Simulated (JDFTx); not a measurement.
# RbAu (Pm-3m) in JDFTx: further runs

The runs below take RbAu through equation of state, with PBEsol.

Everything below comes from runs of JDFTx 1.7.0 (patched build). Logs are shortened: lines on timing, memory, paths and dates and some standing lists are left out, and cuts for length are marked. The log counts tension as positive stress, the text compression.

## Step 1: The structure

The structure is cubic, space group Pm-3m (No. 221). Conventional cell: a = 4.098 Å, b = 4.098 Å, c = 4.098 Å, α = 90.00°, β = 90.00°, γ = 90.00°. Au (site symmetry m-3m) has 8 Rb at 3.55 Å as nearest neighbours. Rb (site symmetry m-3m) is surrounded by 8 Au at 3.55 Å.

## Step 2: Equation of state, PBEsol, 32.35 Å³/atom (volume scaled by 0.94)

RbAu.in reads:

```
lattice \
    4.0143438735     0.0000000000     0.0000000000 \
    0.0000000000     4.0143438735     0.0000000000 \
    0.0000000000     0.0000000000     4.0143438735
latt-scale 1.889726124626 1.889726124626 1.889726124626
coords-type Lattice
ion Au     0.0000000000     0.0000000000     0.0000000000 1
ion Rb     0.5000000000     0.5000000000     0.5000000000 1

ion-species pseudo/Au.upf
ion-species pseudo/Rb.upf
elec-cutoff 38 304
elec-ex-corr gga-PBEsol
kpoint-folding 7 7 7
elec-smearing Fermi 0.0018374661
elec-n-bands 21
electronic-SCF nIterations 100 energyDiffThreshold 1e-09
electronic-minimize nIterations 30 energyDiffThreshold 1e-7
forces-output-coords Cartesian

dump-name run.$VAR
dump End Ecomponents EigStats BandEigs Kpoints Forces Stress ElecDensity Dtot KEdensity
```

Potentials or basis: PseudoDojo-SR-PBEsol-0.4.1-standard with smoothed tails.

The run is started by

```bash
$ jdftx -c 1 -i RbAu.in -o RbAu.out
```

Output:

```text
*************** JDFTx 1.7.0 (patched build) ***************

Input parsed successfully to the following command list (including defaults):
[... the input with its defaults ...]

---------- Setting up symmetries ----------

Found 48 point-group symmetries of the bravais lattice
Found 48 space-group symmetries with basis
Applied RMS atom displacement 0 bohrs to make symmetries exact.

---------- Initializing the Grid ----------
R =
[      7.58601            0            0  ]
[            0      7.58601            0  ]
[            0            0      7.58601  ]
unit cell volume = 436.556
G =
[    0.82826          0          0  ]
[          0    0.82826          0  ]
[          0          0    0.82826  ]
Minimum fftbox size, Smin = [  60  60  60  ]
Chosen fftbox size, S = [  60  60  60  ]

---------- Initializing tighter grid for wavefunction operations ----------
R =
[      7.58601            0            0  ]
[            0      7.58601            0  ]
[            0            0      7.58601  ]
unit cell volume = 436.556
G =
[    0.82826          0          0  ]
[          0    0.82826          0  ]
[          0          0    0.82826  ]
Minimum fftbox size, Smin = [  44  44  44  ]
Chosen fftbox size, S = [  48  48  48  ]

---------- Exchange Correlation functional ----------
Initalized PBEsol GGA exchange.
Initalized PBEsol GGA correlation.

---------- Setting up pseudopotentials ----------
Width of ionic core gaussian charges (only for fluid interactions / plotting) set to 0

Reading pseudopotential file 'pseudo/Au.upf':
  'Au' pseudopotential, 'PBESOL' functional
  Generated using ONCVPSP code by D. R. Hamann
  19 valence electrons, 4 orbitals, 7 projectors, 1001 radial grid points, with lMax = 3
    5S    l: 0   occupation:  2.0   eigenvalue: -3.985004
    5P    l: 1   occupation:  6.0   eigenvalue: -2.197789
    5D    l: 2   occupation: 10.0   eigenvalue: -0.253637
    6S    l: 0   occupation:  1.0   eigenvalue: -0.213166
  Core radius for overlap checks: 1.57 bohrs.

Reading pseudopotential file 'pseudo/Rb.upf':
  'Rb' pseudopotential, 'PBESOL' functional
  Generated using ONCVPSP code by D. R. Hamann
  9 valence electrons, 3 orbitals, 6 projectors, 1001 radial grid points, with lMax = 2
    4S    l: 0   occupation:  2.0   eigenvalue: -1.172517
    4P    l: 1   occupation:  6.0   eigenvalue: -0.587197
    5S    l: 0   occupation:  1.0   eigenvalue: -0.081675
  WARNING: large normalization error in atomic orbital 2s (integral: 0.976098).
  Core radius for overlap checks: 1.85 bohrs.

Initialized 2 species with 2 total atoms.

Folded 1 k-points by 7x7x7 to 343 k-points.

---------- Setting up k-points, bands, fillings ----------
Reduced to 20 k-points under symmetry.
Computing the number of bands and number of electrons
Calculating initial fillings.
nElectrons:  28.000000   nBands: 21   nStates: 20

----- Setting up reduced wavefunction bases (one per k-point) -----
average nbasis = 4884.125 , ideal nbasis = 4884.383

---------- Setting up ewald sum ----------
Optimum gaussian width for ewald sums = 2.696198 bohr.
Real space sum over 1331 unit cells with max indices [  5  5  5  ]
Reciprocal space sum over 2197 terms with max indices [  6  6  6  ]

---------- Allocating electronic variables ----------
Initializing wave functions:  linear combination of atomic orbitals
Note: number of bands (21) exceeds available atomic orbitals (15)
Au pseudo-atom occupations:   s ( 2 1 )  p ( 6 )  d ( 10 )
Rb pseudo-atom occupations:   s ( 2 1 )  p ( 6 )
	FillingsUpdate:  mu: +0.324305628  nElectrons: 28.000000
LCAOMinimize: Iter:   0  F: -162.2496877606166947  |grad|_K:  5.728e-04  alpha:  1.000e+00
	FillingsUpdate:  mu: +0.320923284  nElectrons: 28.000000
LCAOMinimize: Iter:   1  F: -162.2505848415818832  |grad|_K:  9.517e-05  alpha:  6.101e-01  linmin: -6.181e-03  cgtest:  9.220e-02
	FillingsUpdate:  mu: +0.321244326  nElectrons: 28.000000
LCAOMinimize: Iter:   2  F: -162.2506148542101982  |grad|_K:  1.228e-05  alpha:  7.487e-01  linmin: -6.498e-03  cgtest: -1.956e-02
	FillingsUpdate:  mu: +0.321168461  nElectrons: 28.000000
LCAOMinimize: Iter:   3  F: -162.2506153007143439  |grad|_K:  2.131e-06  alpha:  6.670e-01  linmin:  2.609e-04  cgtest: -4.139e-02
	FillingsUpdate:  mu: +0.321173244  nElectrons: 28.000000
LCAOMinimize: Iter:   4  F: -162.2506153176252894  |grad|_K:  1.803e-07  alpha:  8.447e-01  linmin:  1.002e-04  cgtest:  5.548e-03
LCAOMinimize: Converged (|Delta F|<1.000000e-06 for 2 iters).

-------- Electronic minimization -----------
Will mix electronic density at each iteration.
	FillingsUpdate:  mu: +0.321173244  nElectrons: 28.000000
	FillingsUpdate:  mu: +0.298344702  nElectrons: 28.000000
SCF: Cycle:  0   F: -162.266061136227165   dF: -1.545e-02   |Residual|: 6.163e-02   |deigs|: 2.176e-01
	FillingsUpdate:  mu: +0.291882520  nElectrons: 28.000000
SCF: Cycle:  1   F: -162.277335487070985   dF: -1.127e-02   |Residual|: 2.050e-02   |deigs|: 2.232e-02
	FillingsUpdate:  mu: +0.291146737  nElectrons: 28.000000
SCF: Cycle:  2   F: -162.277415368441723   dF: -7.988e-05   |Residual|: 1.091e-02   |deigs|: 1.846e-03
	FillingsUpdate:  mu: +0.289817222  nElectrons: 28.000000
SCF: Cycle:  3   F: -162.277457954467366   dF: -4.259e-05   |Residual|: 3.223e-03   |deigs|: 1.661e-03
	FillingsUpdate:  mu: +0.289475338  nElectrons: 28.000000
SCF: Cycle:  4   F: -162.277445171502109   dF: +1.278e-05   |Residual|: 4.588e-03   |deigs|: 1.820e-03
	FillingsUpdate:  mu: +0.289505494  nElectrons: 28.000000
SCF: Cycle:  5   F: -162.277467824675483   dF: -2.265e-05   |Residual|: 1.028e-03   |deigs|: 7.635e-04
	FillingsUpdate:  mu: +0.289547552  nElectrons: 28.000000
SCF: Cycle:  6   F: -162.277469432251991   dF: -1.608e-06   |Residual|: 4.372e-04   |deigs|: 1.655e-04
	FillingsUpdate:  mu: +0.289542672  nElectrons: 28.000000
SCF: Cycle:  7   F: -162.277469679137852   dF: -2.469e-07   |Residual|: 2.145e-04   |deigs|: 1.103e-04
	FillingsUpdate:  mu: +0.289538052  nElectrons: 28.000000
SCF: Cycle:  8   F: -162.277469725910066   dF: -4.677e-08   |Residual|: 1.721e-04   |deigs|: 5.725e-05
	FillingsUpdate:  mu: +0.289528429  nElectrons: 28.000000
SCF: Cycle:  9   F: -162.277469756947198   dF: -3.104e-08   |Residual|: 5.652e-05   |deigs|: 8.052e-05
	FillingsUpdate:  mu: +0.289530267  nElectrons: 28.000000
SCF: Cycle: 10   F: -162.277469761511668   dF: -4.564e-09   |Residual|: 2.167e-05   |deigs|: 4.851e-05
	FillingsUpdate:  mu: +0.289530196  nElectrons: 28.000000
SCF: Cycle: 11   F: -162.277469762108694   dF: -5.970e-10   |Residual|: 2.037e-05   |deigs|: 4.374e-05
	FillingsUpdate:  mu: +0.289531231  nElectrons: 28.000000
SCF: Cycle: 12   F: -162.277469762618296   dF: -5.096e-10   |Residual|: 1.429e-05   |deigs|: 8.091e-05
SCF: Converged (|Delta E|<1.000000e-09 for 2 iters).

Setting wave functions to eigenvectors of Hamiltonian

# Stress tensor in Cartesian coordinates [Eh/a0^3]:
[ -3.06741e-06            0            0  ]
[            0 -3.06741e-06            0  ]
[            0            0 -3.06741e-06  ]

# Ionic positions in lattice coordinates:
ion Au   0.000000000000000   0.000000000000000   0.000000000000000 1
ion Rb   0.500000000000000   0.500000000000000   0.500000000000000 1

# Forces in Cartesian coordinates:
force Au   0.000000000000000   0.000000000000000  -0.000000000000000 1
force Rb  -0.000000000000000   0.000000000000000  -0.000000000000000 1

# Energy components:
   Eewald =     -100.7346080984330001
       EH =       48.0545096332676636
     Eloc =     -140.7305836763910349
      Enl =        1.2815458105510960
      Exc =      -32.1006931767789894
 Exc_core =       12.1962574314648418
       KE =       49.7561023801710647
-------------------------------------
     Etot =     -162.2774696961483585
       TS =        0.0000000664699368
-------------------------------------
        F =     -162.2774697626182956

IonicMinimize: Iter:   0  F: -162.277469762618296  |grad|_K:  1.236e-42
IonicMinimize: Converged (|grad|_K<1.000000e-04).

#--- Lowdin population analysis ---
# oxidation-state Au -0.501
# oxidation-state Rb +0.585

Dumping 'run.eigStats' ...
	eMin: -3.544348 at state 0 ( [ +0.000000 +0.000000 +0.000000 ] spin 0 )
	HOMO: +0.270666 at state 19 ( [ +0.428571 +0.428571 +0.428571 ] spin 0 )
	mu  : +0.289531
	LUMO: +0.307884 at state 3 ( [ +0.000000 +0.000000 +0.428571 ] spin 0 )
	eMax: +0.711696 at state 19 ( [ +0.428571 +0.428571 +0.428571 ] spin 0 )
	HOMO-LUMO gap: +0.037218
	Optical gap  : +0.081541 at state 19 ( [ +0.428571 +0.428571 +0.428571 ] spin 0 )
Done!
[note: mu as printed may lie anywhere between the filled and the empty levels]
```

Run time: 1.8 min. Hardware: 1 thread of Arm Neoverse V1, shared host; peak memory 0.15 GiB.

What came out:

```yaml
Free_energy: -4415.7949 eV
Pressure: 0.1 GPa
Band_gap_on_the_k_mesh: 1.01 eV, indirect (least direct gap 2.22 eV)
Loewdin_charges: Au -0.50; Rb +0.58 e
```

Caveat: spin-orbit coupling is left out, which moves the levels of the heavy elements; an odd mesh through Γ misses points on the zone boundary, where band edges often lie.

## Step 3: Equation of state, PBEsol, 33.03 Å³/atom (volume scaled by 0.96)

Edit RbAu.in of step 2 so:

```diff
@@ -1,5 +1,5 @@
 lattice \
-    4.0143438735     0.0000000000     0.0000000000 \
-    0.0000000000     4.0143438735     0.0000000000 \
-    0.0000000000     0.0000000000     4.0143438735
+    4.0426148322     0.0000000000     0.0000000000 \
+    0.0000000000     4.0426148322     0.0000000000 \
+    0.0000000000     0.0000000000     4.0426148322
 latt-scale 1.889726124626 1.889726124626 1.889726124626
@@ -21,2 +21,2 @@
 dump-name run.$VAR
-dump End Ecomponents EigStats BandEigs Kpoints Forces Stress ElecDensity Dtot KEdensity
+dump End Ecomponents EigStats BandEigs Kpoints Forces Stress
```

Potentials or basis: PseudoDojo-SR-PBEsol-0.4.1-standard with smoothed tails.

The run is started by

```bash
$ jdftx -c 1 -i RbAu.in -o RbAu.out
```

Run time: 1.8 min. Hardware: 1 thread of Arm Neoverse V1, shared host; peak memory 0.15 GiB.

Results (log left out):

| Property | Result |
| --- | --- |
| Free energy | -4415.7942 eV |
| Pressure | -0.2 GPa |
| Band gap on the k mesh | 1.02 eV, indirect (least direct gap 2.25 eV) |
| Loewdin charges | Au -0.51; Rb +0.59 e |

Caveat: spin-orbit coupling is left out, which moves the levels of the heavy elements; an odd mesh through Γ misses points on the zone boundary, where band edges often lie.

## Step 4: Equation of state, PBEsol, 33.72 Å³/atom (volume scaled by 0.98)

Edit RbAu.in of step 3 so:

```diff
@@ -1,5 +1,5 @@
 lattice \
-    4.0426148322     0.0000000000     0.0000000000 \
-    0.0000000000     4.0426148322     0.0000000000 \
-    0.0000000000     0.0000000000     4.0426148322
+    4.0704958156     0.0000000000     0.0000000000 \
+    0.0000000000     4.0704958156     0.0000000000 \
+    0.0000000000     0.0000000000     4.0704958156
 latt-scale 1.889726124626 1.889726124626 1.889726124626
```

The run is started by

```bash
$ jdftx -c 1 -i RbAu.in -o RbAu.out
```

Run time: 1.9 min. Hardware: 1 thread of Arm Neoverse V1, shared host; peak memory 0.16 GiB.

Results (log left out):

| Quantity | Value |
| --- | --- |
| Free energy | -4415.7908 eV |
| Pressure | -0.5 GPa |
| Band gap on the k mesh | 1.04 eV, indirect (least direct gap 2.29 eV) |
| Loewdin charges | Au -0.51; Rb +0.59 e |

Caveat: spin-orbit coupling is left out, which moves the levels of the heavy elements; an odd mesh through Γ misses points on the zone boundary, where band edges often lie.

## Step 5: Equation of state, PBEsol, 34.41 Å³/atom

Edit RbAu.in of step 4 so:

```diff
@@ -1,5 +1,5 @@
 lattice \
-    4.0704958156     0.0000000000     0.0000000000 \
-    0.0000000000     4.0704958156     0.0000000000 \
-    0.0000000000     0.0000000000     4.0704958156
+    4.0980000000     0.0000000000     0.0000000000 \
+    0.0000000000     4.0980000000     0.0000000000 \
+    0.0000000000     0.0000000000     4.0980000000
 latt-scale 1.889726124626 1.889726124626 1.889726124626
```

The run is started by

```bash
$ jdftx -c 1 -i RbAu.in -o RbAu.out
```

It took 1.8 min on 1 thread of Arm Neoverse V1, shared host; peak memory 0.16 GiB.

Results (log left out):

* Free energy: -4415.7850 eV
* Pressure: -0.8 GPa
* Band gap on the k mesh: 1.05 eV, indirect (least direct gap 2.32 eV)
* Loewdin charges: Au -0.52; Rb +0.59 e

Caveat: spin-orbit coupling is left out, which moves the levels of the heavy elements; an odd mesh through Γ misses points on the zone boundary, where band edges often lie.

## Step 6: Equation of state, PBEsol, 35.10 Å³/atom (volume scaled by 1.02)

Edit RbAu.in of step 5 so:

```diff
@@ -1,5 +1,5 @@
 lattice \
-    4.0980000000     0.0000000000     0.0000000000 \
-    0.0000000000     4.0980000000     0.0000000000 \
-    0.0000000000     0.0000000000     4.0980000000
+    4.1251398638     0.0000000000     0.0000000000 \
+    0.0000000000     4.1251398638     0.0000000000 \
+    0.0000000000     0.0000000000     4.1251398638
 latt-scale 1.889726124626 1.889726124626 1.889726124626
```

Potentials or basis: PseudoDojo-SR-PBEsol-0.4.1-standard with smoothed tails.

The run is started by

```bash
$ jdftx -c 1 -i RbAu.in -o RbAu.out
```

Wall time 2 min (1 thread of Arm Neoverse V1, shared host); peak memory 0.16 GiB.

It converged, with:

| Quantity | Value |
| --- | --- |
| Free energy | -4415.7771 eV |
| Pressure | -1.0 GPa |
| Band gap on the k mesh | 1.07 eV, indirect (least direct gap 2.34 eV) |
| Loewdin charges | Au -0.52; Rb +0.59 e |

Caveat: spin-orbit coupling is left out, which moves the levels of the heavy elements; an odd mesh through Γ misses points on the zone boundary, where band edges often lie.

## Step 7: Equation of state, PBEsol, 35.79 Å³/atom (volume scaled by 1.04)

Edit RbAu.in of step 6 so:

```diff
@@ -1,5 +1,5 @@
 lattice \
-    4.1251398638     0.0000000000     0.0000000000 \
-    0.0000000000     4.1251398638     0.0000000000 \
-    0.0000000000     0.0000000000     4.1251398638
+    4.1519272369     0.0000000000     0.0000000000 \
+    0.0000000000     4.1519272369     0.0000000000 \
+    0.0000000000     0.0000000000     4.1519272369
 latt-scale 1.889726124626 1.889726124626 1.889726124626
```

The run is started by

```bash
$ jdftx -c 1 -i RbAu.in -o RbAu.out
```

Wall time 2.1 min (1 thread of Arm Neoverse V1, shared host); peak memory 0.17 GiB.

The run converged. Its results:

| Property | Result |
| --- | --- |
| Free energy | -4415.7674 eV |
| Pressure | -1.2 GPa |
| Band gap on the k mesh | 1.08 eV, indirect (least direct gap 2.34 eV) |
| Loewdin charges | Au -0.53; Rb +0.60 e |

Caveat: spin-orbit coupling is left out, which moves the levels of the heavy elements; an odd mesh through Γ misses points on the zone boundary, where band edges often lie.

## Step 8: Equation of state, PBEsol, 36.47 Å³/atom (volume scaled by 1.06)

Edit RbAu.in of step 7 so:

```diff
@@ -1,5 +1,5 @@
 lattice \
-    4.1519272369     0.0000000000     0.0000000000 \
-    0.0000000000     4.1519272369     0.0000000000 \
-    0.0000000000     0.0000000000     4.1519272369
+    4.1783733463     0.0000000000     0.0000000000 \
+    0.0000000000     4.1783733463     0.0000000000 \
+    0.0000000000     0.0000000000     4.1783733463
 latt-scale 1.889726124626 1.889726124626 1.889726124626
```

The run is started by

```bash
$ jdftx -c 1 -i RbAu.in -o RbAu.out
```

Wall time 2 min (1 thread of Arm Neoverse V1, shared host); peak memory 0.17 GiB.

It converged, with:

```
Free energy            : -4415.7561 eV
Pressure               : -1.4 GPa
Band gap on the k mesh : 1.10 eV, indirect (least direct gap 2.35 eV)
Loewdin charges        : Au -0.53; Rb +0.60 e
```

Caveat: spin-orbit coupling is left out, which moves the levels of the heavy elements; an odd mesh through Γ misses points on the zone boundary, where band edges often lie.

## Step 9: Equation of state, PBEsol

Potentials or basis: PseudoDojo-SR-PBEsol-0.4.1-standard with smoothed tails.

This step only gathers the single runs of the series.

What came out:

```yaml
Equilibrium_volume: 32.52 Å³/atom
Bulk_modulus: 16.3 GPa
Pressure_derivative_of_the_bulk_modulus: 5.0
```

Energy against volume, from the lowest point:
| volume (Å³/atom) | energy (meV/atom) |
| --- | --- |
| 32.345 | 0.00 |
| 33.034 | 0.36 |
| 33.722 | 2.06 |
| 34.410 | 4.95 |
| 35.098 | 8.88 |
| 35.786 | 13.73 |
| 36.475 | 19.38 |

The run has no spin-orbit coupling, so splittings on Au are missing.
